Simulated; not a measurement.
# Cs2PdI2Br4: the cell at several levels of theory, part 2 of 2

Plane waves.

## 3. Relaxation with r2SCAN

Start: the result of step 2.

input.yaml

```yaml
crystal:
  lattice:
    - [-4.3497758953, 4.3497758953, 4.5819644155]
    - [4.3497758953, -4.3497758953, 4.5819644155]
    - [4.3497758953, 4.3497758953, -4.5819644155]
  atoms:
    - { symbol: Cs, position: [0.75, 0.25, 0.5] }
    - { symbol: Cs, position: [0.25, 0.75, 0.5] }
    - { symbol: Pd, position: [0.0, 0.0, 0.0] }
    - { symbol: I, position: [0.3435268424, 0.3435268424, 0.0] }
    - { symbol: I, position: [0.6564731576, 0.6564731576, 0.0] }
    - { symbol: Br, position: [0.2011736981, 0.2011736981, 0.4023473962] }
    - { symbol: Br, position: [0.2011736981, 0.7988263019, 0.0] }
    - { symbol: Br, position: [0.7988263019, 0.7988263019, 0.5976526038] }
    - { symbol: Br, position: [0.7988263019, 0.2011736981, 0.0] }
kpoints:
  mp_grid: { grid: [4, 4, 4] }
hamiltonian:
  xc: r2scan
scf:
  occupations: { method: fermi_dirac, width: 0.02 }
relax:
  f_tol: 0.005
  cell: {}
```

The run is started by

```bash
dft run input.yaml --threads 2 --pin off --max-ram 20275MiB --backend cpu --events-out ev --progress --plain --runs-dir out
```

Output:

```text
Engine: dft, x86_64-unknown-linux-gnu
Pseudopotentials: kind: paw
Pseudopotential: Cs, paw, valence charge 9, recommended cutoff 500 eV (meta_gga), Cs.paw
Pseudopotential: Pd, paw, valence charge 18, recommended cutoff 500 eV (meta_gga), Pd.paw
Pseudopotential: I, paw, valence charge 17, recommended cutoff 500 eV (meta_gga), I.paw
Pseudopotential: Br, paw, valence charge 7, recommended cutoff 500 eV (meta_gga), Br.paw
Functional definition: r2SCAN
  parameter k0 = 0.174
  parameter k1 = 0.065
  parameter a1 = 4.9479
  exchange = r2scan_x(k0 = k0, k1 = k1, a1 = a1)
  correlation = r2scan_c
Crystal: 9 atoms, lattice volume = 346.773 Å³
Basis set: ecut = 500 eV, 8785 PW (Γ), exchange–correlation on 240×240×240 points (64 copies of the dense FFT grid, shifted against one another)
Bands: 59, of which v1, the nominal top of the filled ones, is band 49 counted from 1 (48 counted from 0)
Symmetry: 16 space group operations
Space group: I4/mmm (ITA 139), of the structure as read, at distance tolerance 7.0e-5 Å
k-points: 13 of 64
Non-local potential: Cs, projectors of the file, l = 0: 3, l = 1: 2, l = 2: 2, l = 3: 2
Non-local potential: Pd, projectors of the file, l = 0: 2, l = 1: 2, l = 2: 2, l = 3: 1
Non-local potential: I, projectors of the file, l = 0: 2, l = 1: 2, l = 2: 2, l = 3: 2
Non-local potential: Br, projectors of the file, l = 0: 2, l = 1: 2, l = 2: 2
PAW form: soft (Blöchl's): semilocal exchange-correlation on the pseudo side does not see the compensation charge
PAW frozen core: Cs, regenerated for the run's functional (the file was generated under x = pbe(κ = 0.804, μ = 0.2195149727645171), c = pbe(β = 0.06672455060314922))
PAW frozen core: Pd, regenerated for the run's functional (the file was generated under x = pbe(κ = 0.804, μ = 0.2195149727645171), c = pbe(β = 0.06672455060314922))
PAW frozen core: I, regenerated for the run's functional (the file was generated under x = pbe(κ = 0.804, μ = 0.2195149727645171), c = pbe(β = 0.06672455060314922))
PAW frozen core: Br, regenerated for the run's functional (the file was generated under x = pbe(κ = 0.804, μ = 0.2195149727645171), c = pbe(β = 0.06672455060314922))
PAW one-centre angular grid: Cs, 302 points (default); XC on 160 Gauss nodes
PAW one-centre angular grid: Pd, 590 points (default); XC on 160 Gauss nodes
PAW one-centre angular grid: I, 590 points (default); XC on 160 Gauss nodes
PAW one-centre angular grid: Br, 302 points (default); XC on 160 Gauss nodes
Initial density: superposition of atomic densities (neutral atoms: chi_scale 0, normalization atom), corrected by the library's trained network
Initial wavefunctions: pseudopotential atomic-orbital guess
Functional: x = r2scan, c = r2scan; τ floored in thin density (d = 2e-4 eV/Å³)
SCF iter   1: F=—  HF=-44595.030267 eV  |F-HF|=—  |Δ(HF+E_count)|=         —  Δρ=4.26e-3  dr2=5.51e-2  dr2_τ=6.35e-2  ethr=1.77e-3  ⟨swp⟩=10.2  Hψ=3862  notcnv=0  defer=2
preconditioner: auto → Resta (q_TF=auto, 2.210 Å⁻¹)  ε∞=3.4  [insulator: Δε(μ)=0.959 eV  Ē_g=10.560 eV  σ=0.020 eV  W_gap=1.00  n_scr=62 (ndim 8)  ℏωp=16.2 eV  f_vac=0.054  D(μ)=0.00/eV (n_scr^D=0)  ε∞_Penn≈3.4]
SCF iter   2: F=—  HF=-44595.082348 eV  |F-HF|=—  |Δ(HF+E_count)|=   5.21e-2  Δρ=1.96e-3  dr2=9.68e-3  dr2_τ=1.36e-3  ethr=5.62e-5  ⟨swp⟩=3.6  Hψ=1485  notcnv=0  defer=53
SCF iter   3: F=—  HF=-44595.082820 eV  |F-HF|=—  |Δ(HF+E_count)|=   4.72e-4  Δρ=1.31e-3  dr2=8.08e-3  dr2_τ=6.32e-4  ethr=9.88e-6  ⟨swp⟩=2.8  Hψ=1322  notcnv=0  defer=40
automatic band count: iteration 3 solves 58 bands in place of 59: the levels show a gap, and the empty bands left out lie too high to hold charge; the band table lists the bands solved (type scf.n_extra_bands for more)
SCF iter   4: F=—  HF=-44595.081800 eV  |F-HF|=—  |Δ(HF+E_count)|=   1.02e-3  Δρ=3.71e-4  dr2=4.16e-4  dr2_τ=3.75e-5  ethr=8.24e-6  ⟨swp⟩=2.0  Hψ=1014  notcnv=0  defer=40
SCF iter   5: F=—  HF=-44595.081846 eV  |F-HF|=—  |Δ(HF+E_count)|=   4.61e-5  Δρ=1.03e-4  dr2=4.04e-5  dr2_τ=3.94e-6  ethr=4.25e-7  ⟨swp⟩=2.0  Hψ=1308  notcnv=0  defer=40
SCF iter   6: F=—  HF=-44595.081983 eV  |F-HF|=—  |Δ(HF+E_count)|=   1.36e-4  Δρ=2.79e-5  dr2=3.18e-6  dr2_τ=1.56e-7  ethr=4.12e-8  ⟨swp⟩=2.0  Hψ=1059  notcnv=0  defer=40
SCF iter   7: F=—  HF=-44595.081985 eV  |F-HF|=—  |Δ(HF+E_count)|=   2.00e-6  Δρ=6.37e-6  dr2=1.85e-7  dr2_τ=5.98e-9  ethr=3.25e-9  ⟨swp⟩=2.0  Hψ=1169  notcnv=0  defer=40
SCF iter   8: F=-44595.081985 eV  HF=-44595.081985 eV  |F-HF|=3.38e-9  |Δ(HF+E_count)|=   1.64e-7  Δρ=1.53e-6  dr2=1.13e-8  dr2_τ=3.47e-10  ethr=1.02e-10  ⟨swp⟩=5.0  Hψ=2797  notcnv=0
SCF 1 converged in 8 iterations: F = -44595.081985 eV  dr2 = 1.13e-8
relax step   1: F+E_penalty+E_count = -44595.08198484 eV  Δ(F+E_penalty+E_count) = +0.000e0 eV  max|allowed force component| = 9.427e-2 eV/Å  Δτ_max = 0.0000 Å  P = -0.771 GPa  Ω = 346.773 Å³  (8 SCF iters, dr2 threshold 1.00e-7 eV, accepted)
Crystal: 9 atoms, lattice volume = 338.446 Å³
Basis set: ecut = 500 eV, 8537 PW (Γ), exchange–correlation on 240×240×240 points (64 copies of the dense FFT grid, shifted against one another)
Initial density: handed on by an earlier stage of this run
Initial wavefunctions: those handed on with the density
iter 1 solved again at ethr=7.72e-6 eV; its pass at ethr=3.10e-3 eV (dr2=7.56e-3 eV) is discarded
SCF iter   1: F=—  HF=-44595.072667 eV  |F-HF|=—  |Δ(HF+E_count)|=         —  Δρ=1.03e-3  dr2=7.81e-3  dr2_τ=1.82e-2  ethr=7.72e-6  ⟨swp⟩=4.1  Hψ=4308  notcnv=0
automatic band count: iteration 1 solves 57 bands in place of 59: the levels show a gap, and the empty bands left out lie too high to hold charge; the band table lists the bands solved (type scf.n_extra_bands for more)
preconditioner: auto → Resta (q_TF=auto, 2.219 Å⁻¹)  ε∞=3.6  [insulator: Δε(μ)=0.948 eV  Ē_g=10.246 eV  σ=0.020 eV  W_gap=1.00  n_scr=62 (ndim 8)  ℏωp=16.4 eV  f_vac=0.047  D(μ)=0.00/eV (n_scr^D=0)  ε∞_Penn≈3.6]
SCF iter   2: F=—  HF=-44595.109567 eV  |F-HF|=—  |Δ(HF+E_count)|=   3.69e-2  Δρ=8.50e-4  dr2=3.77e-3  dr2_τ=2.47e-4  ethr=7.72e-6  ⟨swp⟩=3.3  Hψ=1573  notcnv=0
SCF iter   3: F=—  HF=-44595.108920 eV  |F-HF|=—  |Δ(HF+E_count)|=   6.47e-4  Δρ=3.65e-4  dr2=1.52e-3  dr2_τ=4.91e-5  ethr=3.84e-6  ⟨swp⟩=2.2  Hψ=1372  notcnv=0
SCF iter   4: F=—  HF=-44595.108448 eV  |F-HF|=—  |Δ(HF+E_count)|=   4.72e-4  Δρ=1.33e-4  dr2=1.44e-4  dr2_τ=3.32e-6  ethr=1.56e-6  ⟨swp⟩=2.7  Hψ=1079  notcnv=0
SCF iter   5: F=—  HF=-44595.108562 eV  |F-HF|=—  |Δ(HF+E_count)|=   1.14e-4  Δρ=6.35e-5  dr2=2.46e-5  dr2_τ=7.68e-7  ethr=1.47e-7  ⟨swp⟩=2.0  Hψ=1092  notcnv=0
SCF iter   6: F=—  HF=-44595.108566 eV  |F-HF|=—  |Δ(HF+E_count)|=   4.18e-6  Δρ=1.82e-5  dr2=1.75e-6  dr2_τ=8.89e-8  ethr=2.51e-8  ⟨swp⟩=2.0  Hψ=1185  notcnv=0
SCF iter   7: F=-44595.108567 eV  HF=-44595.108567 eV  |F-HF|=1.20e-8  |Δ(HF+E_count)|=   5.85e-7  Δρ=5.56e-6  dr2=1.55e-7  dr2_τ=6.32e-9  ethr=9.18e-10  ⟨swp⟩=5.1  Hψ=2893  notcnv=0
SCF 2 converged in 7 iterations: F = -44595.108567 eV  dr2 = 1.55e-7
relax step   2: F+E_penalty+E_count = -44595.10856664 eV  Δ(F+E_penalty+E_count) = -2.658e-2 eV  max|allowed force component| = 5.899e-2 eV/Å  Δτ_max = 0.0059 Å  P = -0.191 GPa  Ω = 338.446 Å³  energy of the carried Pulay correction = +1.388e-3 eV  (7 SCF iters, dr2 threshold 9.00e-7 eV, accepted)
Crystal: 9 atoms, lattice volume = 331.543 Å³
Basis set: ecut = 500 eV, 8417 PW (Γ), exchange–correlation on 240×240×240 points (64 copies of the dense FFT grid, shifted against one another)
iter 1 solved again at ethr=6.02e-6 eV; its pass at ethr=3.10e-3 eV (dr2=5.90e-3 eV) is discarded
SCF iter   1: F=—  HF=-44595.093294 eV  |F-HF|=—  |Δ(HF+E_count)|=         —  Δρ=1.17e-3  dr2=6.13e-3  dr2_τ=2.69e-2  ethr=6.02e-6  ⟨swp⟩=4.0  Hψ=4294  notcnv=0
automatic band count: iteration 1 solves 57 bands in place of 59: the levels show a gap, and the empty bands left out lie too high to hold charge; the band table lists the bands solved (type scf.n_extra_bands for more)
preconditioner: auto → Resta (q_TF=auto, 2.227 Å⁻¹)  ε∞=3.6  [insulator: Δε(μ)=0.889 eV  Ē_g=10.274 eV  σ=0.020 eV  W_gap=1.00  n_scr=62 (ndim 8)  ℏωp=16.6 eV  f_vac=0.038  D(μ)=0.00/eV (n_scr^D=0)  ε∞_Penn≈3.6]
SCF iter   2: F=—  HF=-44595.116672 eV  |F-HF|=—  |Δ(HF+E_count)|=   2.34e-2  Δρ=8.26e-4  dr2=2.77e-3  dr2_τ=1.83e-4  ethr=6.02e-6  ⟨swp⟩=3.3  Hψ=1564  notcnv=0
SCF iter   3: F=—  HF=-44595.116304 eV  |F-HF|=—  |Δ(HF+E_count)|=   3.68e-4  Δρ=4.72e-4  dr2=1.49e-3  dr2_τ=7.43e-5  ethr=2.83e-6  ⟨swp⟩=2.0  Hψ=1401  notcnv=0
SCF iter   4: F=—  HF=-44595.115944 eV  |F-HF|=—  |Δ(HF+E_count)|=   3.60e-4  Δρ=1.50e-4  dr2=9.47e-5  dr2_τ=5.35e-6  ethr=1.52e-6  ⟨swp⟩=2.5  Hψ=1078  notcnv=0
SCF iter   5: F=—  HF=-44595.116088 eV  |F-HF|=—  |Δ(HF+E_count)|=   1.44e-4  Δρ=5.85e-5  dr2=2.20e-5  dr2_τ=5.65e-7  ethr=9.67e-8  ⟨swp⟩=2.2  Hψ=1126  notcnv=0
SCF iter   6: F=—  HF=-44595.116089 eV  |F-HF|=—  |Δ(HF+E_count)|=   1.51e-6  Δρ=1.30e-5  dr2=8.98e-7  dr2_τ=3.73e-8  ethr=2.25e-8  ⟨swp⟩=2.0  Hψ=1195  notcnv=0
SCF iter   7: F=-44595.116090 eV  HF=-44595.116090 eV  |F-HF|=1.17e-8  |Δ(HF+E_count)|=   8.68e-7  Δρ=3.25e-6  dr2=4.03e-8  dr2_τ=1.51e-9  ethr=2.22e-10  ⟨swp⟩=5.0  Hψ=2900  notcnv=0
SCF 3 converged in 7 iterations: F = -44595.116090 eV  dr2 = 4.03e-8
relax step   3: F+E_penalty+E_count = -44595.11609036 eV  Δ(F+E_penalty+E_count) = -7.524e-3 eV  max|allowed force component| = 7.827e-2 eV/Å  Δτ_max = 0.0237 Å  P = +0.010 GPa  Ω = 331.543 Å³  energy of the carried Pulay correction = +2.565e-3 eV  (7 SCF iters, dr2 threshold 2.18e-7 eV, accepted)
Crystal: 9 atoms, lattice volume = 331.419 Å³
Basis set: ecut = 500 eV, 8401 PW (Γ), exchange–correlation on 240×240×240 points (64 copies of the dense FFT grid, shifted against one another)
iter 1 solved again at ethr=1.77e-6 eV; its pass at ethr=3.10e-3 eV (dr2=1.73e-3 eV) is discarded
SCF iter   1: F=—  HF=-44595.115670 eV  |F-HF|=—  |Δ(HF+E_count)|=         —  Δρ=5.76e-4  dr2=1.85e-3  dr2_τ=1.49e-3  ethr=1.77e-6  ⟨swp⟩=3.2  Hψ=3785  notcnv=0
automatic band count: iteration 1 solves 57 bands in place of 59: the levels show a gap, and the empty bands left out lie too high to hold charge; the band table lists the bands solved (type scf.n_extra_bands for more)
preconditioner: auto → Resta (q_TF=auto, 2.227 Å⁻¹)  ε∞=3.6  [insulator: Δε(μ)=0.848 eV  Ē_g=10.265 eV  σ=0.020 eV  W_gap=1.00  n_scr=62 (ndim 8)  ℏωp=16.6 eV  f_vac=0.039  D(μ)=0.00/eV (n_scr^D=0)  ε∞_Penn≈3.6]
SCF iter   2: F=—  HF=-44595.117027 eV  |F-HF|=—  |Δ(HF+E_count)|=   1.36e-3  Δρ=4.52e-4  dr2=7.29e-4  dr2_τ=9.40e-5  ethr=1.77e-6  ⟨swp⟩=2.4  Hψ=1448  notcnv=0
SCF iter   3: F=—  HF=-44595.116920 eV  |F-HF|=—  |Δ(HF+E_count)|=   1.07e-4  Δρ=1.42e-4  dr2=6.38e-5  dr2_τ=1.93e-6  ethr=7.44e-7  ⟨swp⟩=2.0  Hψ=996  notcnv=0
SCF iter   4: F=—  HF=-44595.117029 eV  |F-HF|=—  |Δ(HF+E_count)|=   1.09e-4  Δρ=2.93e-5  dr2=3.58e-6  dr2_τ=1.25e-7  ethr=6.51e-8  ⟨swp⟩=2.0  Hψ=1118  notcnv=0
SCF iter   5: F=—  HF=-44595.117030 eV  |F-HF|=—  |Δ(HF+E_count)|=   1.13e-6  Δρ=9.40e-6  dr2=4.03e-7  dr2_τ=1.30e-8  ethr=3.65e-9  ⟨swp⟩=2.0  Hψ=1118  notcnv=0
SCF iter   6: F=-44595.117030 eV  HF=-44595.117030 eV  |F-HF|=6.98e-9  |Δ(HF+E_count)|=   1.61e-7  Δρ=1.83e-6  dr2=1.33e-8  dr2_τ=5.92e-10  ethr=3.91e-10  ⟨swp⟩=5.0  Hψ=2647  notcnv=0
SCF 4 converged in 6 iterations: F = -44595.117030 eV  dr2 = 1.33e-8
relax step   4: F+E_penalty+E_count = -44595.11703031 eV  Δ(F+E_penalty+E_count) = -9.400e-4 eV  max|allowed force component| = 1.394e-2 eV/Å  Δτ_max = 0.0089 Å  P = +0.016 GPa  Ω = 331.419 Å³  energy of the carried Pulay correction = +2.586e-3 eV  (6 SCF iters, dr2 threshold 3.83e-7 eV, accepted)
Crystal: 9 atoms, lattice volume = 331.418 Å³
Basis set: ecut = 500 eV, 8409 PW (Γ), exchange–correlation on 240×240×240 points (64 copies of the dense FFT grid, shifted against one another)
iter 1 solved again at ethr=1.33e-7 eV; its pass at ethr=3.10e-3 eV (dr2=1.30e-4 eV) is discarded
SCF iter   1: F=—  HF=-44595.116835 eV  |F-HF|=—  |Δ(HF+E_count)|=         —  Δρ=1.57e-4  dr2=1.33e-4  dr2_τ=1.40e-4  ethr=1.33e-7  ⟨swp⟩=3.0  Hψ=3969  notcnv=0
automatic band count: iteration 1 solves 57 bands in place of 59: the levels show a gap, and the empty bands left out lie too high to hold charge; the band table lists the bands solved (type scf.n_extra_bands for more)
preconditioner: auto → Resta (q_TF=auto, 2.227 Å⁻¹)  ε∞=3.6  [insulator: Δε(μ)=0.843 eV  Ē_g=10.265 eV  σ=0.020 eV  W_gap=1.00  n_scr=62 (ndim 8)  ℏωp=16.6 eV  f_vac=0.039  D(μ)=0.00/eV (n_scr^D=0)  ε∞_Penn≈3.6]
SCF iter   2: F=—  HF=-44595.116999 eV  |F-HF|=—  |Δ(HF+E_count)|=   1.64e-4  Δρ=1.21e-4  dr2=5.35e-5  dr2_τ=6.51e-6  ethr=1.33e-7  ⟨swp⟩=2.0  Hψ=1339  notcnv=0
SCF iter   3: F=—  HF=-44595.116993 eV  |F-HF|=—  |Δ(HF+E_count)|=   6.35e-6  Δρ=4.00e-5  dr2=5.54e-6  dr2_τ=2.09e-7  ethr=5.46e-8  ⟨swp⟩=2.0  Hψ=997  notcnv=0
SCF iter   4: F=—  HF=-44595.117104 eV  |F-HF|=—  |Δ(HF+E_count)|=   1.11e-4  Δρ=9.19e-6  dr2=3.82e-7  dr2_τ=1.27e-8  ethr=5.65e-9  ⟨swp⟩=2.0  Hψ=1118  notcnv=0
SCF iter   5: F=—  HF=-44595.117104 eV  |F-HF|=—  |Δ(HF+E_count)|=   1.04e-7  Δρ=2.97e-6  dr2=4.20e-8  dr2_τ=1.51e-9  ethr=3.90e-10  ⟨swp⟩=2.0  Hψ=1118  notcnv=0
SCF iter   6: F=-44595.117104 eV  HF=-44595.117104 eV  |F-HF|=4.58e-10  |Δ(HF+E_count)|=   1.68e-8  Δρ=5.88e-7  dr2=1.67e-9  dr2_τ=7.51e-11  ethr=1.24e-11  ⟨swp⟩=5.2  Hψ=2806  notcnv=0
SCF 5 converged in 6 iterations: F = -44595.117104 eV  dr2 = 1.67e-9
relax step   5: F+E_penalty+E_count = -44595.11710442 eV  Δ(F+E_penalty+E_count) = -7.410e-5 eV  max|allowed force component| = 4.648e-4 eV/Å  Δτ_max = 0.0027 Å  P = -0.000 GPa  Ω = 331.418 Å³  energy of the carried Pulay correction = +2.586e-3 eV  (6 SCF iters, dr2 threshold 1.22e-8 eV, accepted)
Initial wavefunctions: pseudopotential atomic-orbital guess (no wavefunctions were taken with the density)
iter 1 solved again at ethr=6.47e-7 eV; its pass at ethr=3.10e-3 eV (dr2=6.34e-4 eV) is discarded
SCF iter   1: F=—  HF=-44595.114558 eV  |F-HF|=—  |Δ(HF+E_count)|=         —  Δρ=5.87e-5  dr2=1.33e-6  dr2_τ=9.23e-6  ethr=6.47e-7  ⟨swp⟩=4.4  Hψ=6168  notcnv=0
eigensolver tolerance schedule: the retry pair's looser diagonalisation over-reported the residual by 475.12 of it (diagonalisation noise at 0.11 of the residual, at the tolerance the schedule requests for it); recorded, not acted on — ethr = c·dr2/N_el stays at c = 1.0e-1
preconditioner: auto → Resta (q_TF=auto, 2.227 Å⁻¹)  ε∞=3.4  [insulator: Δε(μ)=0.845 eV  Ē_g=10.646 eV  σ=0.020 eV  W_gap=1.00  n_scr=62 (ndim 8)  ℏωp=16.6 eV  f_vac=0.038  D(μ)=0.00/eV (n_scr^D=0)  ε∞_Penn≈3.4]
SCF iter   2: F=—  HF=-44595.114678 eV  |F-HF|=—  |Δ(HF+E_count)|=   1.19e-4  Δρ=3.03e-5  dr2=6.07e-7  dr2_τ=5.60e-7  ethr=1.36e-9  ⟨swp⟩=3.2  Hψ=1681  notcnv=0
SCF iter   3: F=—  HF=-44595.114679 eV  |F-HF|=—  |Δ(HF+E_count)|=   1.16e-6  Δρ=1.63e-5  dr2=1.17e-6  dr2_τ=1.03e-7  ethr=6.19e-10  ⟨swp⟩=2.0  Hψ=1060  notcnv=0
SCF iter   4: F=—  HF=-44595.114679 eV  |F-HF|=—  |Δ(HF+E_count)|=   1.24e-7  Δρ=2.59e-6  dr2=1.30e-8  dr2_τ=3.64e-9  ethr=6.19e-10  ⟨swp⟩=2.0  Hψ=1380  notcnv=0
SCF iter   5: F=—  HF=-44595.114679 eV  |F-HF|=—  |Δ(HF+E_count)|=   8.96e-9  Δρ=4.15e-7  dr2=6.40e-10  dr2_τ=2.88e-10  ethr=1.33e-11  ⟨swp⟩=2.0  Hψ=1046  notcnv=0
SCF iter   6: F=-44595.114679 eV  HF=-44595.114679 eV  |F-HF|=0.00e0  |Δ(HF+E_count)|=  8.73e-11  Δρ=1.28e-7  dr2=4.70e-11  dr2_τ=7.35e-12  ethr=1.00e-12  ⟨swp⟩=3.9  Hψ=3315  notcnv=0
SCF 6 converged in 6 iterations: F = -44595.114679 eV  dr2 = 4.70e-11
relax step   6: F+E_penalty+E_count = -44595.11467892 eV  Δ(F+E_penalty+E_count) = +2.425e-3 eV  max|allowed force component| = 4.468e-4 eV/Å  Δτ_max = 0.0000 Å  P = -0.004 GPa  Ω = 331.418 Å³  stress off target by 8.67e-3 GPa  SCF on the basis re-selected at this cell (its energy is not comparable with the rows above)  (6 SCF iters)
basis re-selected at this cell: Δ(F+E_penalty+E_count) = +2.425e-3 eV, ΔP = -0.003 GPa vs the last step (what re-selecting the basis moved, of the pressure what is left beyond the Pulay correction that the steps carried, after the strain that the cell walked since its last selection, with what the two solves' SCF thresholds leave and, on support functions, any second-order correction that the steps lacked; it is no measure of the basis error at this ecutwfc). This SCF's stress stands 8.67e-3 GPa from its target on what of the cell is left free (relax.cell.stress_tol is 5.00e-2 GPa) and its largest allowed force component is 4.47e-4 eV/Å (relax.f_tol is 5.00e-3 eV/Å): within both
SCF converged after 6 iterations
Free energy (F): -44595.114679 eV
Harris-Foulkes:  -44595.114679 eV  (|F-HF|=0.00e0)
Internal energy: -44595.114679 eV  (E = F + TS)
E sigma→0 (E₀):  -44595.114679 eV
Fermi energy:    4.295950 eV
--- Per-component energies (eV) ---
  E_band       = -1422.269365
  E_kinetic    = 1710.445525
  E_local      = -10329.501151  (includes V_loc(G=0)·N_el)
  E_nonlocal   = 372.671186
  E_hartree    = 4639.265398
  E_xc         = -1729.687218
  E_vxc        = -1244.505259  (∫ρ·V_xc dr)
  E_paw        = -32714.162774  (= ΣΔE_a)
  E_vpaw       = -1279.711448  (= ΣTr[D̂ρ^β])
  E_aug_tail   = 0.000067  (compensation charges beyond the density's cutoff)
  E_vtau       = 69.800487  (kinetic-family band-sum trace: ∫τ·v_τ [+ j·A + Jᵃ·Aᵃ] dr)
  E_ewald      = -6543.306716
  E_core_change = -0.838997  (= ΣΔE_core)
  E_smearing   = -0.000000  (= −TS)
  E_closure    = -0.000000  (closes the sum)
  Σ components = -44595.114679   (vs F -44595.114679, Δ=0.00e0)
--- Forces (eV/Å), atoms counted from 1 ---
  atom   1  Cs     0.00000000    -0.00000000     0.00000000
  atom   2  Cs    -0.00000000    -0.00000000    -0.00000000
  atom   3  Pd     0.00000000     0.00000000     0.00000000
  atom   4  I      0.00000000    -0.00000000     0.00044683
  atom   5  I     -0.00000000    -0.00000000    -0.00044683
  atom   6  Br     0.00035545     0.00035545     0.00000000
  atom   7  Br    -0.00035545     0.00035545     0.00000000
  atom   8  Br    -0.00035545    -0.00035545     0.00000000
  atom   9  Br     0.00035545    -0.00035545    -0.00000000
  max |Σ_I F_I| component: 7.91e-18 eV/Å
--- Stress (GPa, compression-positive) ---
       -0.001145       0.000000       0.000000
        0.000000      -0.001145      -0.000000
        0.000000      -0.000000      -0.008669
  P = ⅓ Tr σ = -0.0037 GPa (-0.037 kbar)
--- Relaxed structure (5 steps of the walk, 5 accepted, 1 SCFs on fresh bases) ---
  F+E_penalty+E_count = -44595.11467892 eV   max|allowed force component| = 4.468e-4 eV/Å   (the final SCF, on the basis selected at the relaxed cell)
  cell:  # Å, volume = 331.4177 Å³
    - [-4.283792481703261, 4.283792481703261, 4.515011976339326]
    - [4.283792481703261, -4.283792481703261, 4.515011976339326]
    - [4.283792481703261, 4.283792481703261, -4.515011976339326]
  atoms:
    - { symbol: Cs, position: [0.75, 0.24999999999999994, 0.49999999999999994] }
    - { symbol: Cs, position: [0.24999999999999994, 0.75, 0.49999999999999994] }
    - { symbol: Pd, position: [3.663506468881234e-20, -5.735473594662432e-20, -9.43359877464327e-20] }
    - { symbol: I, position: [0.3420961628272026, 0.3420961628272026, -9.433598774643284e-20] }
    - { symbol: I, position: [0.6579038371727974, 0.6579038371727974, -9.433598774643287e-20] }
    - { symbol: Br, position: [0.20315576029965493, 0.20315576029965493, 0.40631152059930986] }
    - { symbol: Br, position: [0.20315576029965493, 0.796844239700345, 0.0] }
    - { symbol: Br, position: [0.796844239700345, 0.796844239700345, 0.5936884794006899] }
    - { symbol: Br, position: [0.796844239700345, 0.20315576029965493, 0.0] }
```

It took 72 s on 2 threads of AMD EPYC 7R13 (Zen 3), shared host; peak memory 1.9 GiB.

Step by step:

| step | energy change (meV/atom) | largest force (eV/Å) | pressure (GPa) | volume (Å³/atom) |
| --- | --- | --- | --- | --- |
| 1 | 0.0 | 0.0943 | -0.77 | 38.530 |
| 2 | -3.0 | 0.0590 | -0.19 | 37.605 |
| 3 | -3.8 | 0.0783 | 0.01 | 36.838 |
| 4 | -3.9 | 0.0139 | 0.02 | 36.824 |
| 5 | -3.9 | 0.0005 | 0.00 | 36.824 |
| 6 | -3.6 | 0.0004 | 0.00 | 36.824 |

Step 6 solves the same cell on a plane-wave basis chosen anew, so the energy can jump there without a move.

The table lists every geometry solved, with passes on a fresh basis, whose energies don't compare exactly with the rows above.

|  | before | after | change |
| --- | --- | --- | --- |
| a (Å) | 8.700 | 8.568 | -1.52 % |
| c (Å) | 9.164 | 9.030 | -1.46 % |
| volume (Å³/atom) | 38.530 | 36.824 | -4.43 % |
| shortest distance (Å) | 2.475 | 2.462 | -0.55 % |
| space group | I4/mmm | I4/mmm | same |

## 4. The cells side by side

The summary covers parts 1 to 2.

```
 level  a (Å)  c (Å)  volume (Å³/atom)  space group  SCF geometries
   PBE  8.700  9.164            38.530       I4/mmm               6
r2SCAN  8.568  9.030            36.824       I4/mmm               6
```

**Reading.** From the start to the first minimum the volume moved by +5.9 %. r2SCAN gives the smallest cell and PBE the largest; they differ by 4.6 % in volume, a mean of 1.5 % in length.
